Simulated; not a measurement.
Mechanical response of TlBr (Fm-3m)

```yaml
crystal:
  lattice:
    - [0.00000, 3.27994, 3.27994]
    - [3.27994, 0.00000, 3.27994]
    - [3.27994, 3.27994, 0.00000]
  atoms:
    - { symbol: Tl, position: [0.00000, 0.00000, 0.00000] }
    - { symbol: Br, position: [0.50000, 0.50000, 0.50000] }
```

Unless marked otherwise, the numbers come from PBEsol, all-electron LAPW, scalar-relativistic. k mesh 6×6×6, fixed occupations, basis error target 0.5 meV/atom. The cell was relaxed by PAW under this functional, which moved its volume by -5 % from the database entry's. The structure is one entry of a database and needn't be the stable phase.

The cell is cubic and carries a residual pressure of 0.00 GPa at this level. Each strain component that symmetry leaves independent is applied at ±0.005, the ions relax wherever a strain frees them, and the stress (tension positive, GPa) is read. Shears are engineering strains, γ = 2ε.

```json
{"strain": "xx", "size": "-0.005", "σxx": "-0.2556", "σyy": "-0.0399", "σzz": "-0.0399", "σyz": "0.0000", "σxz": "0.0000", "σxy": "0.0000"}
{"strain": "xx", "size": "+0.005", "σxx": "0.2300", "σyy": "0.0323", "σzz": "0.0323", "σyz": "0.0000", "σxz": "0.0000", "σxy": "0.0000"}
{"strain": "yz", "size": "-0.005", "σxx": "-0.0033", "σyy": "-0.0034", "σzz": "-0.0034", "σyz": "-0.0153", "σxz": "0.0000", "σxy": "0.0000"}
{"strain": "yz", "size": "+0.005", "σxx": "-0.0033", "σyy": "-0.0034", "σzz": "-0.0034", "σyz": "0.0153", "σxz": "0.0000", "σxy": "0.0000"}
```

A central difference gives one constant, for example C11 ≈ (0.2300 − (-0.2556))/(0.01) = 48.6 GPa; the program then imposes the crystal's symmetry on the whole matrix.

(1) What are the independent elastic constants?

(2) Do they meet the Born conditions?

(3) What moduli does a random aggregate of grains have?

(4) With the density of 6.689 g/cm³, how fast does sound travel, and what Debye temperature follows?

(5) How far do the constants move if PAW replaces LAPW in the same cell?

Results:

(1) C11 = 48.6, C12 = 7.2, C44 = 3.1 GPa.

(2) C11 − C12 = 41.3, C11 + 2C12 = 63.0 and C44 = 3.1 GPa must all be positive, so the crystal is elastically stable; that says nothing yet of its phonons.

(3) B = (C11 + 2C12)/3 = 21.0 GPa. G_V = (C11 − C12 + 3C44)/5 = 10.1 and G_R = 5(C11 − C12)C44/(4C44 + 3(C11 − C12)) = 4.6, so G_H = 7.4 GPa. Then E = 9BG/(3B + G) = 19.8 GPa, ν = (3B − 2G)/(6B + 2G) = 0.343 and B/G = 2.85, on the ductile side of Pugh's 1.75 (a rule of thumb, made for metals; it doesn't predict ductility here).

(4) 

```json
{"direction": "[100]", "slow (m/s)": "677", "middle (m/s)": "677", "fast (m/s)": "2694"}
{"direction": "[110]", "slow (m/s)": "677", "middle (m/s)": "1758", "fast (m/s)": "2151"}
{"direction": "[111]", "slow (m/s)": "1488", "middle (m/s)": "1488", "fast (m/s)": "1936"}
```

The mean of v⁻³ over directions and branches gives v_m = 1060 m/s and θ_D = (ħ/k_B) v_m (6π²n)^(1/3) = 96 K, n being atoms per volume. Young's modulus spans 9 to 47 GPa over directions, and the universal anisotropy index is 5.87.

(5) 

```tsv
constant	LAPW (GPa)	PAW (GPa)	difference
C11	48.6	48.6	0.0
C12	7.2	7.2	0.0
C44	3.1	3.1	0.0
```

Keep in mind: no spin-orbit coupling on heavy atoms; the frozen-core PAW files of the compared runs were fitted under PBE, their cores solved anew for this functional.

Of two timed runs behind this (PBEsol elastic-constant; inputs of 2 atoms), the shorter needed 8 s of wall time and the longer 46 s, on one thread of Arm Neoverse V2. Launch command: `dft run input.yaml --threads 1 --pin off --max-ram 2560MiB --backend cpu --events-out ev --progress --plain --runs-dir out`. The hosts were shared, so the times are rough. The program was a development build.
